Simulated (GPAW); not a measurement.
Input of a GPAW 26.7.0 run:

The input run.py:

```python
from ase import Atoms
from ase.dft.bandgap import bandgap
from ase.io import write
from ase.units import GPa
from gpaw import GPAW, PW, setup_paths

setup_paths.insert(0, '.')

atoms = Atoms(['Sc', 'F', 'F', 'F'],
              cell=[[4.01245, 0.0, 0.0],
                    [0.0, 4.01245, 0.0],
                    [0.0, 0.0, 4.01245]],
              scaled_positions=[[0.0, 0.0, 0.0],
                                [0.0, 0.0, 0.5],
                                [0.0, 0.5, 0.0],
                                [0.5, 0.0, 0.0]],
              pbc=True)

calc = GPAW(mode=PW(800),
            xc='PBEsol',
            kpts={'size': (7, 7, 7), 'gamma': True},
            occupations={'name': 'fermi-dirac', 'width': 0.05},
            nbands=30,
            convergence={'density': 1e-05, 'energy': 1e-05},
            maxiter=150,
            txt='gpaw.txt')
atoms.calc = calc
energy = atoms.get_potential_energy()
forces = atoms.get_forces()
stress = atoms.get_stress()
calc.write('gs.gpw')
write('result.traj', atoms)
print(f'Energy: {energy:.6f} eV')
print('Forces (eV/A):')
print(forces.round(4))
print('Stress (GPa):', (stress / GPa).round(3))
print('Fermi level:', round(calc.get_fermi_level(), 4), 'eV')
print(f'Gap: {bandgap(calc)[0]:.4f} eV, direct: {bandgap(calc, direct=True)[0]:.4f} eV')

path = atoms.cell.bandpath('GXMGRX,MR', npoints=60, eps=1e-4)
bs_calc = calc.fixed_density(kpts=path, symmetry='off', nbands=46,
                             convergence={'bands': 'CBM+6.0', 'eigenstates': 1e-6}, txt='bands.txt')
bs = bs_calc.band_structure()
bs.write('bs.json')
print(f'Gap on the path: {bandgap(bs_calc)[0]:.4f} eV')
```

Potentials or basis: PAW data sets generated in the run's folder for this functional, pw.

Run with:

```console
$ gpaw-setup -f PBEsol F Sc
$ OMP_NUM_THREADS=1 python run.py
```

Problem. Predict the band gap along the path.

Solution. 6.27 eV, indirect (least direct gap 6.80 eV).

Problem. Predict the band gap on the k mesh.

Solution. 6.30 eV, indirect (least direct gap 6.80 eV).

Problem. Predict the pressure.

Solution. -0.5 GPa.

Levels at the corners of the path, in eV from the valence-band top:
| point | band 12 | band 13 | band 14 | band 15 | band 16 | band 17 | band 18 | band 19 | band 20 | band 21 |
| --- | --- | --- | --- | --- | --- | --- | --- | --- | --- | --- |
| Γ | -0.58 | -0.58 | -0.53 | -0.53 | -0.53 | 6.27 | 6.27 | 6.27 | 7.92 | 7.95 |
| X | -1.15 | -1.15 | -0.70 | -0.54 | -0.54 | 6.31 | 7.17 | 7.17 | 7.98 | 9.22 |
| M | -1.13 | -1.13 | -0.95 | -0.95 | 0.00 | 7.21 | 7.21 | 7.85 | 8.65 | 10.78 |
| Γ | -0.58 | -0.58 | -0.53 | -0.53 | -0.53 | 6.27 | 6.27 | 6.27 | 7.92 | 7.95 |
| R | -2.26 | -2.26 | 0.00 | 0.00 | 0.00 | 7.89 | 7.89 | 7.89 | 10.79 | 10.79 |
| X | -1.15 | -1.15 | -0.70 | -0.54 | -0.54 | 6.31 | 7.17 | 7.17 | 7.98 | 9.22 |
| M | -1.13 | -1.13 | -0.95 | -0.95 | 0.00 | 7.21 | 7.21 | 7.85 | 8.65 | 10.78 |
| R | -2.26 | -2.26 | 0.00 | 0.00 | 0.00 | 7.89 | 7.89 | 7.89 | 10.79 | 10.79 |

Cost: the PBEsol band structure behind this (4 atoms in its input) took 1.9 min of wall time on one thread of Arm Neoverse V2. The host was shared with other jobs.
